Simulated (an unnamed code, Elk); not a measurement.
Do two all-electron codes agree on SrHg?

```xyz
2
Lattice="3.9550 0.0000 0.0000 0.0000 3.9550 0.0000 0.0000 0.0000 3.9550" Properties=species:S:1:pos:R:3 pbc="T T T"
Sr    1.9775    1.9775    1.9775
Hg    0.0000    0.0000    0.0000
```

Atom numbers follow the list: Sr1, Hg2.

The conventional cell has a = 3.955 Å, b = 3.955 Å, c = 3.955 Å, α = 90.00°, β = 90.00°, γ = 90.00°. Sr (atom 1) is surrounded by 8 Hg at 3.43 Å. Around Hg (atom 2) lie 8 Sr at 3.43 Å.

The cell is COD entry 1523313, as deposited and not checked against the literature; nothing was relaxed.

Spin–orbit coupling is left out, though it moves levels of the heavy atoms by tenths of an eV or more.

Methods: DFT, PBE, all-electron LAPW, scalar-relativistic (unnamed code); DFT, PBE, all-electron APW+lo, Dirac cores, scalar-relativistic bands (Elk 11.2.3 with local patches).

For LAPW: a Γ-centred 8×8×8 k mesh, Fermi–Dirac smearing of 0.08 eV, basis error target 1 meV/atom, no spin polarisation. Elk uses a Γ-centred 8×8×8 k mesh, Fermi–Dirac smearing of 0.0272 eV, R·Kmax = 8 on the mean sphere radius, lmax = 10; local orbitals for empty d or f shells were added to the species files.

Levels are in eV from the Fermi level of each run, named by the unnamed code's filling and matched by band index.

```tsv
quantity	unnamed code	Elk	difference
third level below zero at M (0.500, 0.500, 0.000)	-4.232	-4.247	-0.015
highest filled level at M (0.500, 0.500, 0.000)	-0.020	-0.024	-0.004
lowest empty level at M (0.500, 0.500, 0.000)	1.533	1.533	0.000
third empty level at M (0.500, 0.500, 0.000)	4.200	4.192	-0.008
third level below zero at Γ (0.000, 0.000, 0.000)	-7.035	-7.033	+0.002
highest filled level at Γ (0.000, 0.000, 0.000)	-6.815	-6.826	-0.011
lowest empty level at Γ (0.000, 0.000, 0.000)	1.595	1.599	+0.004
third empty level at Γ (0.000, 0.000, 0.000)	4.113	4.110	-0.003
third level below zero at X (0.000, 0.500, 0.000)	-7.008	-7.005	+0.003
highest filled level at X (0.000, 0.500, 0.000)	-2.502	-2.509	-0.007
lowest empty level at X (0.000, 0.500, 0.000)	1.665	1.667	+0.002
third empty level at X (0.000, 0.500, 0.000)	2.223	2.211	-0.012
```

(1) How closely do the listed levels (all under 8 eV) agree, and where least?

## Answers

(1) On average within 6 meV; the largest difference is 15 meV, for the third level below zero at M (0.500, 0.500, 0.000). Mesh, smearing or basis can differ between the runs, so the differences give a measure of numerical error and don't rank the programs.

Wall time with 2 atoms in the input: unnamed code, 11 s on one thread (processor not recorded). Time covers all that its run computed. Some hosts were shared, and the unnamed code was a development build.
